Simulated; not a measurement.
# SiC: rattled cells

This session takes SiC and sets out to compute energies and forces of randomly disturbed cells.

Method: DFT PBE, scalar-relativistic, plane waves, PAW.

1 further run of the same task is left out (set aside as unsound or not needed). Runs told in other sessions of the task aren't counted.

**Experimental background.**

The hexagonal space group P6₃mc covers several stackings of SiC, so each value below belongs to the polytype named.

For 6H at 292 K, polarised infrared reflectance puts the E1(TO) mode at 797.5 cm⁻¹ and the LO mode for E ⊥ c at a wavelength of 10.26 µm [2]. The TO value is a one-oscillator fit to a gray crystal, with reflectance scaled to a 97% maximum; the colour is linked to impurities that should not affect the main band [2].

For E ∥ c, A1(TO) is fitted at 787.8 cm⁻¹; its position is hard to constrain but clearly below that for E ⊥ c [2]. The corresponding A1(LO) is 966.9 cm⁻¹ with one oscillator and 968.9 cm⁻¹ with four [2]. Compiled 6H dielectric constants along c are 10.03 (static) and 6.70 (high-frequency) [3]. Their ratio, about 1.5, matches the squared LO/TO frequency ratio; this is a consistency check rather than independent support, since static constants of SiC are commonly derived from phonon frequencies by this very relation.

The four-oscillator fit adds weak features at 836.0 (broad), 883.7 and 888.5 cm⁻¹; the source suggests that impurities are connected with the strength of the folded modes [2]. A synthetic moissanite gem shows a further weak mode at 970.0 cm⁻¹ for E ⊥ c, which the source finds consistent with zone folding [2].

Hard X-ray photoemission from n-type 4H wafers, through about 10 nm of annealed SiO₂ on the Si face, gives C 1s at 282.7 eV, alike for four annealing atmospheres [6]. For the N₂-annealed sample, Si 1s lies at 1840.5 ± 0.1 eV, and Si 2s at 151.8 and 151.9 ± 0.1 eV with 6 and 4 keV photons [6]. These energies depend on the Fermi level, so splittings compare better with theory than absolute positions.

Compiled 6H bond lengths are 1.886 Å (three bonds) and 1.894 Å (along the stacking axis) [7]. Compiled cyclotron-resonance masses for 6H are 0.66 ± 0.02 (perpendicular) and 1.85 ± 0.03 m₀ (parallel) for holes, and 0.48 ± 0.02 m₀ for electrons (perpendicular) [8].

The compiled 6H indirect gap, 3.02 eV, is labelled room temperature [4] but matches the known low-temperature excitonic gap. Zero-point motion and exciton binding both place such an edge below a static quasiparticle gap.

Raman lines of a natural 6H grain from siliceous breccia include A1(LO) at 963.0 ± 0.3 cm⁻¹, below both infrared results, and E2(TO) at 762.0 and 783.0 ± 0.3 cm⁻¹ [1]. The E2 lines are unusual, lying some 5 cm⁻¹ below their customary positions.

Several compiled values are doubtful. The 4H c axis of 10.053 Å [3] is roughly 0.3% short. The 6H expansion along a, 4.3 × 10⁻⁶ /K [5], is too high for room temperature, where about 3 × 10⁻⁶ /K is usual. The 4H exciton binding energy of 35 meV [9] compares with a usual 20 meV. The 6H "optical phonon energy" of 0.104 eV [10] falls between the zone-centre TO and LO energies and represents neither.

Sources

[1] "Insight into the structural, elastic and electronic properties of a new orthorhombic 6O-SiC polytype" (2020, doi:10.1038/s41598-020-64415-4)
[2] "Optical properties of silicon carbide for astrophysical applications I. New laboratory infrared reflectance spectra and optical constants" (2008, arXiv:0803.1210)
[3] a printed reference work, on basic parameters of silicon carbide polytypes
[4] a printed reference work, on semiconductor band gaps, excitons and lattice parameters
[5] a printed reference work, on material properties of III-nitride semiconductors and SiC
[6] "Effects of nitridation on SiC/SiO$_2$ structures studied by hard X-ray photoelectron spectroscopy" (2019, arXiv:1912.06592)
[7] a printed reference work, on structural, mechanical and thermal properties of silicon carbide polytypes
[8] a printed reference work, on effective masses and transport in group IV semiconductors
[9] a printed reference work, on zinc oxide ultraviolet photodetectors and wide-gap semiconductors
[10] a printed reference work, on MESFET devices and semiconductor material properties

The runs below aren't set against these values.

## 1. Starting point

It takes space group P6_3mc (No. 186, hexagonal). The conventional cell has a = 3.094 Å, b = 3.094 Å, c = 10.129 Å, α = 90.00°, β = 90.00°, γ = 120.00°. Si (site symmetry 3m) is surrounded by 4 C at 1.90 Å. Si (site symmetry 3m) is surrounded by 4 C at 1.89 to 1.90 Å. Around C (site symmetry 3m) lie 4 Si at 1.89 to 1.90 Å. Around C (site symmetry 3m) lie 4 Si at 1.90 Å.

As a file:

```cif
data_structure
_symmetry_space_group_name_H-M 'P 1'
_symmetry_Int_Tables_number 1
_cell_length_a 3.0941
_cell_length_b 3.0941
_cell_length_c 10.1293
_cell_angle_alpha 90.000
_cell_angle_beta 90.000
_cell_angle_gamma 120.000
_cell_volume 83.98
loop_
_atom_site_label
_atom_site_type_symbol
_atom_site_fract_x
_atom_site_fract_y
_atom_site_fract_z
_atom_site_occupancy
Si1 Si 0.66667 0.33333 0.93784 1
Si2 Si 0.33333 0.66667 0.43784 1
Si3 Si 0.00000 0.00000 0.68790 1
Si4 Si 0.00000 0.00000 0.18790 1
C1 C 0.66667 0.33333 0.74981 1
C2 C 0.33333 0.66667 0.24981 1
C3 C 0.00000 0.00000 0.50045 1
C4 C 0.00000 0.00000 0.00045 1
```

It goes back to an entry of the Materials Project.

It is the result of an earlier relaxation at this level (volume 10.50 Å³/atom; gap on the mesh: 2.22 eV).

## 2. Zero of energy

Reference values: F = -3548.6464 eV; pressure 0.00 GPa; largest force 0.000 eV/Å; gap on the mesh 2.22 eV. It was computed beforehand with the settings of the runs below.

## 3. Next: rattled cells

All atoms are moved at random with no net shift, in some cells together with a random strain.

## 4. Point rms move = 0.167 Å

The input, input.yaml:

```yaml
crystal:
  lattice:
    - [3.1361628753, -0.0246036836, -0.0155278591]
    - [-1.5893888526, 2.7062803205, 0.0273822255]
    - [-0.0508341444, 0.0741608306, 10.1056135642]
  atoms:
    - { symbol: Si, position: [0.5979441343, 0.2962294005, 0.927206359] }
    - { symbol: Si, position: [0.3321994668, 0.6873217996, 0.4484556249] }
    - { symbol: Si, position: [0.0669923214, 0.0709742708, 0.6953777574] }
    - { symbol: Si, position: [-0.0357811878, 0.0037771978, 0.1818665177] }
    - { symbol: C, position: [0.6376501394, 0.3042118518, 0.7584620975] }
    - { symbol: C, position: [0.3258516539, 0.6682475104, 0.2574843609] }
    - { symbol: C, position: [0.0498244252, 0.0119483779, 0.4920094469] }
    - { symbol: C, position: [0.0253190467, -0.0427104088, -0.0088641643] }
basis:
  ecutwfc: 420
kpoints:
  mp_grid: { grid: [12, 12, 4] }
hamiltonian:
  xc: pbe
scf:
  occupations: { method: gaussian, width: 0.05 }
output:
  forces: true
  stress: true
  eigenvalues: true
```

Started as:

```bash
> dft run input.yaml --threads 2 --pin off --max-ram 5120MiB --backend cpu --events-out ev --progress --plain --runs-dir out
```

Log, shortened:

```text
Warning: RAYON_NUM_THREADS=2 ignored (pool sized by the plan → 2); use --threads N
[...]
Pseudopotentials: kind: paw
Pseudopotential: Si, paw, valence charge 4, recommended cutoff 420 eV (normal), Si.paw
Pseudopotential: C, paw, valence charge 4, recommended cutoff 420 eV (normal), C.paw
Functional definition: PBE
[...]
Crystal: 8 atoms, lattice volume = 85.368 Å³
Basis set: ecut = 420 eV, 1653 PW (Γ), exchange–correlation on 48×48×144 points (8 copies of the dense FFT grid, shifted against one another)
Bands: 24, of which v1, the nominal top of the filled ones, is band 16 counted from 1 (15 counted from 0)
Symmetry: 1 space group operations
Space group: P1 (ITA 1), of the structure as read, at distance tolerance 4.4e-5 Å
k-points: 292 of 576 (time reversal used)
[...]
SCF iter   1: F=—  HF=-3545.651226 eV  |F-HF|=—  |Δ(HF+E_count)|=         —  Δρ=3.39e-3  dr2=1.12e-2  ethr=1.77e-3  ⟨swp⟩=6.2  Hψ=40074  notcnv=0  defer=41
[...]
SCF iter   6: F=-3545.651603 eV  HF=-3545.651603 eV  |F-HF|=4.07e-9  |Δ(HF+E_count)|=   1.05e-6  Δρ=9.18e-6  dr2=7.74e-8  ethr=3.13e-10  ⟨swp⟩=9.4  Hψ=34074  notcnv=0
[...]
SCF converged after 6 iterations
Free energy (F): -3545.651603 eV
[...]
E sigma→0 (E₀):  -3545.651603 eV
Fermi energy:    10.467410 eV
[...]
--- Forces (eV/Å), atoms counted from 1 ---
  atom   1  Si     4.99660112     2.32002486     3.42699389
  atom   2  Si     3.76170155    -1.28010550    -3.31330877
  atom   3  Si    -4.45116045    -3.69794730    -2.94506430
  atom   4  Si     1.66643422    -0.13466140     1.51830732
  atom   5  C      4.38490859     3.05373130    -2.98420838
  atom   6  C     -1.07796013     0.04236839    -1.84054272
  atom   7  C     -3.92885495     1.50068236     4.08500310
  atom   8  C     -5.35161744    -1.80411651     2.05284926
[...]
--- Stress (GPa, compression-positive) ---
        8.874197       7.221063       0.766334
        7.221064       0.636421      -2.269904
        0.766333      -2.269903       8.752469
  P = ⅓ Tr σ = 6.0877 GPa (60.877 kbar)
--- Band table (eV; the first three rows and the last of 292) ---
  k-point 0: bands = ["-6.5822", "-5.2549", "-4.5249", "-2.4399", "0.6411", "4.6442", "5.0304", "6.3616", "7.0089", "7.7042", "8.4519", "8.6754", "9.0840", "9.4658", "9.5768", "10.2264", "13.0218", "13.9558", "14.3657", "14.6570", "15.2367", "15.5675", "15.9427"]
[...]
```

It took 12 s on 2 threads of Intel Xeon 6975P-C (Granite Rapids), shared host; peak memory 0.76 GiB.

## 5. Point rms move = 0.162 Å

The input, input.yaml:

```yaml
crystal:
  lattice:
    - [3.1483286328, -0.0202114392, -0.0014014449]
    - [-1.5916679361, 2.6427492491, -0.0417351605]
    - [-0.0045879635, -0.1604155804, 10.0105809274]
  atoms:
    - { symbol: Si, position: [0.6624778402, 0.3925972928, 0.93889041] }
    - { symbol: Si, position: [0.3240793083, 0.6772213531, 0.4519676289] }
    - { symbol: Si, position: [0.0507945601, 0.0021475661, 0.6799895202] }
    - { symbol: Si, position: [-0.0089377541, -0.0667193179, 0.1835037064] }
    - { symbol: C, position: [0.6554504587, 0.3506671928, 0.7555091781] }
    - { symbol: C, position: [0.2881717953, 0.6637237955, 0.2443635522] }
    - { symbol: C, position: [0.0381230937, 0.0344538641, 0.5064916462] }
    - { symbol: C, position: [-0.0101593022, -0.0540917466, -0.0087176421] }
basis:
  ecutwfc: 420
kpoints:
  mp_grid: { grid: [12, 12, 4] }
hamiltonian:
  xc: pbe
scf:
  occupations: { method: gaussian, width: 0.05 }
output:
  forces: true
  stress: true
  eigenvalues: true
```

Started as:

```bash
> dft run input.yaml --threads 2 --pin off --max-ram 5120MiB --backend cpu --events-out ev --progress --plain --runs-dir out
```

Log, shortened:

```text
[...]
SCF converged after 7 iterations
Free energy (F): -3544.891540 eV
[...]
E sigma→0 (E₀):  -3544.891540 eV
Fermi energy:    10.611291 eV
[...]
--- Forces (eV/Å), atoms counted from 1 ---
  atom   1  Si     0.07380937   -11.43431765    -3.81215156
  atom   2  Si     1.55450872     0.99413948    -3.83682816
  atom   3  Si    -2.78421678    -0.31916720     4.91367827
  atom   4  Si    -5.37260869     3.58036107    -1.23959848
  atom   5  C      2.40296483     0.34551012    -2.12941475
  atom   6  C      5.59011127    -3.17074938     2.95633997
  atom   7  C     -1.62559583    -1.20360797    -1.73539685
  atom   8  C      0.16102357    11.20782505     4.88337955
[...]
--- Stress (GPa, compression-positive) ---
        1.389845       0.275139       7.141316
        0.275139      32.452809      10.933295
        7.141322      10.933306      15.704833
  P = ⅓ Tr σ = 16.5158 GPa (165.158 kbar)
--- Band table (eV; the first three rows and the last of 292) ---
  k-point 0: bands = ["-6.4208", "-5.2115", "-4.3352", "-2.3040", "0.8412", "4.7844", "5.4912", "6.8414", "7.5414", "7.7926", "8.1282", "9.0989", "9.4956", "9.8731", "10.1498", "10.3426", "13.5345", "14.5206", "15.1783", "15.2848", "15.3991", "16.0965", "16.3889"]
[...]
```

It took 14 s on 2 threads of Intel Xeon 6975P-C (Granite Rapids), shared host; peak memory 0.74 GiB.

## 6. rms move = 0.340 Å

The input, input.yaml:

```yaml
crystal:
  lattice:
    - [3.0941201807, 0.0, 0.0]
    - [-1.5470600903, 2.6795866789, 0.0]
    - [0.0, 0.0, 10.1293391985]
  atoms:
    - { symbol: Si, position: [0.594873498, 0.2355197799, 0.9462882348] }
    - { symbol: Si, position: [0.3979609323, 0.6931640365, 0.4335786309] }
    - { symbol: Si, position: [0.0528617998, 0.0706667429, 0.6899228124] }
    - { symbol: Si, position: [-0.0761431705, -0.061768531, 0.1804860039] }
    - { symbol: C, position: [0.7282905864, 0.2722452916, 0.750302166] }
    - { symbol: C, position: [0.2285393108, 0.7573032096, 0.2365540157] }
    - { symbol: C, position: [0.0854665759, -0.0669463216, 0.4952646064] }
    - { symbol: C, position: [-0.0118495328, 0.0998157921, 0.01960153] }
basis:
  ecutwfc: 420
kpoints:
  mp_grid: { grid: [12, 12, 4] }
hamiltonian:
  xc: pbe
scf:
  occupations: { method: gaussian, width: 0.05 }
output:
  forces: true
  stress: true
  eigenvalues: true
```

Started as:

```bash
> dft run input.yaml --threads 2 --pin off --max-ram 5120MiB --backend cpu --events-out ev --progress --plain --runs-dir out
```

Log, shortened:

```text
[...]
SCF converged after 7 iterations
Free energy (F): -3538.786892 eV
[...]
E sigma→0 (E₀):  -3538.786797 eV
Entropy (-TS):   -0.000190 eV (-0.024 meV/atom)
Fermi energy:    10.509195 eV
[...]
--- Forces (eV/Å), atoms counted from 1 ---
  atom   1  Si    -3.35521778     2.75454340    -3.26177786
  atom   2  Si     5.54543157    -3.92880700    -3.70481574
  atom   3  Si    10.22744353    -5.79612923    -4.54884988
  atom   4  Si   -17.27292574     7.18597164    -2.88976565
  atom   5  C    -10.69439375     4.84407419     4.80688697
  atom   6  C     19.43972124    -7.92730525     9.31839220
  atom   7  C     -8.28141697     5.30377245     3.67279520
  atom   8  C      4.39135422    -2.43612079    -3.39285548
[...]
--- Stress (GPa, compression-positive) ---
       62.168320     -29.851330       6.519609
      -29.851339      11.157479      -1.479187
        6.519622      -1.479180      23.038635
  P = ⅓ Tr σ = 32.1215 GPa (321.215 kbar)
--- Band table (eV; the first three rows and the last of 292) ---
  k-point 0: bands = ["-6.2536", "-5.2533", "-4.7510", "-2.6315", "0.7749", "4.4830", "4.9895", "6.7278", "6.9115", "7.3573", "7.9397", "9.4485", "9.4963", "9.7496", "9.9073", "10.4657", "13.4219", "14.1295", "14.2979", "14.4477", "15.1582", "15.4104", "15.8789"]
[...]
```

It took 12 s on 2 threads of Intel Xeon 6975P-C (Granite Rapids), shared host; peak memory 0.74 GiB.

## 7. rms move = 0.291 Å

The input, input.yaml:

```yaml
crystal:
  lattice:
    - [3.0941201807, 0.0, 0.0]
    - [-1.5470600903, 2.6795866789, 0.0]
    - [0.0, 0.0, 10.1293391985]
  atoms:
    - { symbol: Si, position: [0.664774966, 0.3213839786, 0.9412568344] }
    - { symbol: Si, position: [0.3727919186, 0.808364942, 0.4394072472] }
    - { symbol: Si, position: [0.0099651948, 0.0097138837, 0.6899513248] }
    - { symbol: Si, position: [0.0726945847, -0.0758156579, 0.1825611497] }
    - { symbol: C, position: [0.6678005818, 0.3619264163, 0.7388509574] }
    - { symbol: C, position: [0.2947096126, 0.6852153915, 0.2482026802] }
    - { symbol: C, position: [-0.1363494281, -0.0445254049, 0.4878879524] }
    - { symbol: C, position: [0.0536125695, -0.0662635494, 0.0238798539] }
basis:
  ecutwfc: 420
kpoints:
  mp_grid: { grid: [12, 12, 4] }
hamiltonian:
  xc: pbe
scf:
  occupations: { method: gaussian, width: 0.05 }
output:
  forces: true
  stress: true
  eigenvalues: true
```

Started as:

```bash
> dft run input.yaml --threads 2 --pin off --max-ram 5120MiB --backend cpu --events-out ev --progress --plain --runs-dir out
```

Log, shortened:

```text
Warning: RAYON_NUM_THREADS=2 ignored (pool sized by the plan → 2); use --threads N
[...]
[... 4 set-up lines as earlier in the session ...]
[...]
Crystal: 8 atoms, lattice volume = 83.982 Å³
Basis set: ecut = 420 eV, 1629 PW (Γ), exchange–correlation on 48×48×144 points (8 copies of the dense FFT grid, shifted against one another)
Bands: 24, of which v1, the nominal top of the filled ones, is band 16 counted from 1 (15 counted from 0)
[... 2 set-up lines as earlier in the session ...]
k-points: 292 of 576 (time reversal used)
[...]
SCF converged after 7 iterations
Free energy (F): -3538.091093 eV
[...]
E sigma→0 (E₀):  -3538.091091 eV
Entropy (-TS):   -0.000004 eV (-0.000 meV/atom)
Fermi energy:    10.864883 eV
[...]
--- Forces (eV/Å), atoms counted from 1 ---
  atom   1  Si     1.51515116    -0.68056257     0.52340501
  atom   2  Si   -17.21503082    -7.24675138    -8.77194897
  atom   3  Si    -1.99382424     0.79635701    -2.91994936
  atom   4  Si   -18.62316279    11.31289181    -1.46900422
  atom   5  C      1.08052138    -1.28936039     3.00409846
  atom   6  C     18.82067702   -10.73127555    10.79889359
  atom   7  C     18.46687404     6.73412784     9.17798700
  atom   8  C     -2.05120067     1.10455755   -10.34344068
[...]
--- Stress (GPa, compression-positive) ---
       64.064417      -6.715546      36.047847
       -6.715555      16.802419     -11.536684
       36.047852     -11.536677      30.588291
  P = ⅓ Tr σ = 37.1517 GPa (371.517 kbar)
--- Band table (eV; the first three rows and the last of 292) ---
[... band rows left out ...]
[...]
```

It took 11 s on 2 threads of Intel Xeon 6975P-C (Granite Rapids), shared host; peak memory 0.74 GiB.

## 8. Point rms move = 0.075 Å

The input, input.yaml:

```yaml
crystal:
  lattice:
    - [3.0806140562, -0.0268228563, -0.0416160634]
    - [-1.563536303, 2.7087932371, -0.0212258634]
    - [-0.1362400935, -0.1588959913, 10.1087695768]
  atoms:
    - { symbol: Si, position: [0.6895912385, 0.3768045104, 0.9334951429] }
    - { symbol: Si, position: [0.3418198842, 0.6720810189, 0.4418820834] }
    - { symbol: Si, position: [-0.005428857, -0.0093385336, 0.681842249] }
    - { symbol: Si, position: [-0.0095457051, -0.0210842649, 0.1880538766] }
    - { symbol: C, position: [0.6680912539, 0.3206989611, 0.7539598007] }
    - { symbol: C, position: [0.3082237059, 0.6592149962, 0.2497603543] }
    - { symbol: C, position: [0.0251281134, -0.0034753981, 0.5014441052] }
    - { symbol: C, position: [-0.0178796338, 0.0050987101, 0.001560388] }
basis:
  ecutwfc: 420
kpoints:
  mp_grid: { grid: [12, 12, 4] }
hamiltonian:
  xc: pbe
scf:
  occupations: { method: gaussian, width: 0.05 }
output:
  forces: true
  stress: true
  eigenvalues: true
```

Started as:

```bash
> dft run input.yaml --threads 2 --pin off --max-ram 5120MiB --backend cpu --events-out ev --progress --plain --runs-dir out
```

Log, shortened:

```text
Warning: RAYON_NUM_THREADS=2 ignored (pool sized by the plan → 2); use --threads N
[...]
[... 4 set-up lines as earlier in the session ...]
[...]
Crystal: 8 atoms, lattice volume = 83.895 Å³
Basis set: ecut = 420 eV, 1629 PW (Γ), exchange–correlation on 48×48×144 points (8 copies of the dense FFT grid, shifted against one another)
Bands: 24, of which v1, the nominal top of the filled ones, is band 16 counted from 1 (15 counted from 0)
[... 2 set-up lines as earlier in the session ...]
k-points: 292 of 576 (time reversal used)
[...]
SCF converged after 6 iterations
Free energy (F): -3548.081314 eV
[...]
E sigma→0 (E₀):  -3548.081314 eV
Fermi energy:    10.599569 eV
[...]
--- Forces (eV/Å), atoms counted from 1 ---
  atom   1  Si    -0.54939346    -2.13769875     1.70675877
  atom   2  Si     0.69842738    -0.75803930    -1.58635204
  atom   3  Si     0.31898225    -0.16091096     2.56789825
  atom   4  Si    -1.41243243     0.86544728    -0.30770602
  atom   5  C     -0.11136110     0.54228067    -2.50130214
  atom   6  C      1.42811500    -0.58773610     0.82856211
  atom   7  C     -1.13771053     0.64136511    -0.29085298
  atom   8  C      0.76537426     1.59530382    -0.41700651
[...]
--- Stress (GPa, compression-positive) ---
        1.661222       0.648207       3.894732
        0.648209      -2.012195       6.206572
        3.894732       6.206572       4.902046
  P = ⅓ Tr σ = 1.5170 GPa (15.170 kbar)
--- Band table (eV; the first three rows and the last of 292) ---
[... band rows left out ...]
[...]
```

Run time: 11 s. Hardware: 2 threads of Intel Xeon 6975P-C (Granite Rapids), shared host; peak memory 0.74 GiB.

## 9. Results of the scan

All points in order; energies are free energies above the reference cell:

| rms move (Å) | ΔE (meV/atom) | largest force (eV/Å) | shortest distance (Å) | pressure (GPa) | gap on the mesh (eV) |
| --- | --- | --- | --- | --- | --- |
| 0.000 | 0.0 | 0.00 | 1.89 | 0.0 | 2.22 |
| 0.075 | 70.6 | 2.79 | 1.81 | 1.5 | 1.12 |
| 0.162 | 469.4 | 12.23 | 1.54 | 16.5 | 0.54 |
| 0.167 | 374.3 | 6.49 | 1.67 | 6.1 | 0.48 |
| 0.291 | 1319.4 | 24.21 | 1.40 | 37.2 | 0.20 |
| 0.340 | 1232.4 | 22.97 | 1.43 | 32.1 | 0.00 |

Where the gap reads zero, the mesh chosen for the insulator is on the coarse side.

## 10. What came out

| quantity | value |
| --- | --- |
| costliest cell | 1319.4 meV/atom at an rms move of 0.291 Å |

What this shows: The cost runs from 70.6 to 1319.4 meV/atom. Energy over the square of the rms move lies between 10.7 and 18.0 eV/Å² per atom; a harmonic solid under isotropic random moves would keep it roughly constant, while strain and close contacts change it. The gap on the mesh, 2.22 eV at the start, reads zero at rms move = 0.340. Where forces pass 15 eV/Å atoms stand far too close, the PAW spheres overlap strongly and those numbers are rough.

Counted by bands, a gap of 0.02 eV stays open on the mesh in one run that reads as metallic: the smearing reaches across it.
